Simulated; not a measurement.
ZnSe2: the gap under pressure

ZnSe2, Pa-3, a = 6.364 Å. The structure is a Materials Project entry; whether it is the stable form wasn't checked. The program: PBE, PAW, 420 eV, Γ-centred 4×4×4 mesh on 12 atoms, Gaussian smearing 0.02 eV; no spin polarisation. Cell and atoms are relaxed at each pressure, and no other structure is tried, so the rows at high pressure may lie past a change of phase. The gap is sought over the whole zone. The pressures are the targets, met within 0.05 GPa.

```tsv
P (GPa)	gap y (eV)
-2.0	?
0.0	0.718
2.0	0.742
5.0	0.752
10.0	0.615
20.0	0.247
```

Q: Fit y = E0 + αP + βP² to the other rows and predict the missing gap.

A: Least squares on the rows shown. y = 0.7321 + 0.005710 P − 0.001508 P². So α = 5.7 meV/GPa, but the rows at 0 and 2 GPa alone give 12 meV/GPa, so the parabola doesn't give the slope at zero pressure. With a term in P³ added, the coefficient of P becomes 0.02810, 392 % more, which shows how far this figure hangs on the form. At P = -2.0 the fit asked for gives 0.715 eV. The run gave 0.670 eV, so the fit is 0.045 eV too high, 8.9 % of the span of the series, against an rms of 0.018 eV on the fitted rows. The row lies outside the fitted range. With a term in P³ added, a fit to the same known rows predicts 0.637 eV, a smaller miss on the other side. Also, among the fitted rows a band edge sits at another point of the zone at 10, 20 GPa than at zero pressure, so one curve spans more than one gap, which can bend the series.

Spin-orbit coupling is left out; it would lift a valence top of Se p states by 0.1 to 0.15 eV. The mesh isn't the same in all rows (4×4×4, 6×6×6). Semilocal functionals give gaps under the measured ones; changes of the gap mostly carry over better.

Run times: 12 of the runs behind this (inputs of 12 atoms) took 48 s to 2.5 min of wall time each (median 1.9 min), on 2 threads of AMD EPYC (Zen 3) or Arm Neoverse V1. Among them: PBE cell relaxation, 48 s. Launch command: `dft run input.yaml --threads 2 --pin off --max-ram 5120MiB --backend cpu --events-out ev --progress --plain --runs-dir out`. The hosts were shared, and the program was a development build.
